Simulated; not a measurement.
Zr: from pressures at one cell to lattice constants

```cif
data_structure
_symmetry_space_group_name_H-M 'Fm-3m'
_symmetry_Int_Tables_number 225
_cell_length_a 4.5100
_cell_length_b 4.5100
_cell_length_c 4.5100
_cell_angle_alpha 90.000
_cell_angle_beta 90.000
_cell_angle_gamma 90.000
_cell_volume 91.73
loop_
_atom_site_label
_atom_site_type_symbol
_atom_site_symmetry_multiplicity
_atom_site_Wyckoff_symbol
_atom_site_fract_x
_atom_site_fract_y
_atom_site_fract_z
_atom_site_occupancy
Zr1 Zr 4 a 0.00000 0.00000 0.00000 1
```

The runs use the primitive cell with vectors (0.000, 2.255, 2.255), (2.255, 0.000, 2.255), (2.255, 2.255, 0.000) Å, to which the k mesh refers.

The cell is COD entry 1534901, as deposited and not checked against the literature; nothing was relaxed.

All-electron LAPW, scalar-relativistic.

Settings: a Γ-centred 13×13×13 k mesh, Fermi–Dirac smearing of 0.05 eV, basis error target 0.5 meV/atom, no spin polarisation.

With PBE, a Birch–Murnaghan fit over five volumes gives V0 = 23.24 Å³/atom, B0 = 88.9 GPa and B0′ = 2.94. At the listed cell (22.93 Å³/atom) the functionals give these pressures:

```csv
functional,P (GPa)
PBE,1.19
LDA,-5.60
PBEsol,-2.69
r²SCAN,1.78
```

Task: Taking the stiffness at this cell, B = B0 + B0′P = 92.4 GPa, to hold for all functionals, estimate each one's zero-pressure volume for this shape.

Result: Murnaghan's form from the cell, V0 = V (1 − B0′P/B)^(−1/B0′), gives LDA 21.69, PBEsol 22.30, r²SCAN 23.39 Å³/atom, against 23.24 for PBE; in length, LDA -2.3 %, PBEsol -1.4 %, r²SCAN +0.2 % from PBE. Each functional's own stiffness differs, by 20 to 30 % at times, and the shifts of volume are uncertain by as much.

Task: A second PBEsol run at V/V(cell) = 0.96 gives 1.00 GPa. Use both PBEsol points to improve its estimate.

Result: The mean modulus over that step is −ΔP/Δln V = 90 GPa. A Murnaghan curve with the same B0′ through both points has B0 = 93 GPa and V0 = 22.25 Å³/atom, which replaces the first estimate of 22.30.

Task: A second r²SCAN run at V/V(cell) = 0.96 gives 5.86 GPa. Use both r²SCAN points to improve its estimate.

Result: The mean modulus over that step is −ΔP/Δln V = 100 GPa. A Murnaghan curve with the same B0′ through both points has B0 = 89 GPa and V0 = 23.38 Å³/atom, which confirms the first estimate of 23.39.

Run times: 10 timed runs behind this took 5.6 to 7.5 s of wall time each (median 6 s), on one thread (processor not recorded). The program was a development build.
